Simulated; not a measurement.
# Na2Te: the gap against volume

Na2Te, Fm-3m, a = 7.279 Å. The structure is a COD entry; whether it is the stable form wasn't checked. The program: r2SCAN, PAW, 500 eV, Γ-centred 6×6×6 mesh on 3 atoms, Gaussian smearing 0.02 eV; no spin polarisation. Symmetry fixes shape and atoms, so the cell is only scaled; x = ln(V/V0) with V0 = 32.133 Å³/atom. The gap is read at the mesh points alone.

```tsv
x	gap y (eV)
-0.1278	3.063
-0.0943	2.954
-0.0619	2.852
-0.0305	2.757
0.0000	2.668
0.0296	2.584
0.0583	2.505
0.0953	?
```

Fit a straight line to the other rows, give the volume deformation potential of the gap and its pressure coefficient, and predict the missing gap. B0 = 20.7 GPa.

Means x = -0.03237, y = 2.7690; Σ(Δx)² = 0.02693, ΣΔxΔy = -0.08066; the slope is their ratio. y = 2.6720 − 2.9954 x. The slope is the deformation potential a = dE_g/d ln V = -3.00 eV, and dE_g/dP = −a/B0 = 145 meV/GPa. At x = 0.0953 the fit asked for gives 2.387 eV. The run gave 2.408 eV, so the fit is 0.021 eV too low, 3.2 % of the span of the series, against an rms of 0.005 eV on the fitted rows. The row lies outside the fitted range. With a term in x² added, a fit to the same known rows predicts 2.408 eV, so most of the miss is curvature that the known rows already hold.

Spin-orbit coupling is left out, which matters for the bands of heavy elements. Semilocal functionals give gaps under the measured ones; changes of the gap mostly carry over better.

Cost: 8 runs of about 0.99 core-minutes in all, on Arm Neoverse V1 (shared hosts).